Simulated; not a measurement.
# What DFT gives for CsCuO₂

```
Cu O Cs
1.0
     2.63673    6.15742    0.00000
     2.63673   -6.15742    0.00000
     0.00000    0.00000   -5.48561
Cu O Cs
2 4 2
Cartesian
  0.0000 0.0000 -4.1142
  0.0000 0.0000 -1.3714
  2.6367 -4.8890 0.0000
  2.6367 4.8890 -2.7428
  2.6367 4.8890 0.0000
  2.6367 -4.8890 -2.7428
  2.6367 -2.2290 -4.1142
  2.6367 2.2290 -1.3714
```

The numbers come from plane-wave PAW DFT: r2SCAN, no spin polarisation, 500 eV, 5×5×5 Γ-centred k points, fermi-dirac occupations (width 0.1 eV). Nothing was relaxed.

What is the character of the valence top and the conduction bottom?

Within 0.7 eV of the edges, the states project mainly on O p (70 %) and Cu d (26 %) below the gap and on O p (58 %) and Cu d (36 %) above it.

Is there a gap, and of what kind?

The gap is 1.18 eV, indirect (the least direct gap found is 1.44 eV).

Which atom feels the largest force, and which way?

The largest is on O3 (and as large on other atoms): 1.21 eV/Å, components (0.00, -1.21, -0.07). It makes 51° with the line to a nearest neighbour, Cu1 at 1.87 Å.

Is it stable against the elements?

-1.12 eV an atom against the elements' usual phases (free molecules for gases, crystals otherwise, with no correction for O₂ or N₂), so it is bound against them; other compounds may still compete. Relaxing would lower it.

Is the cell too large or too small?

The pressure is -3.3 GPa (compression positive), so with the atoms held at these fractions the cell would first shrink; the forces are large, so a full relaxation may end otherwise. The principal stresses -5.5, -4.8, 0.4 GPa differ, so its shape would change too.

Origin: a database entry at a rescaled volume.

Time and hardware: the run behind this (8 atoms in its input) needed 97 s (wall time) on one thread (processor not recorded). The program was a development build.
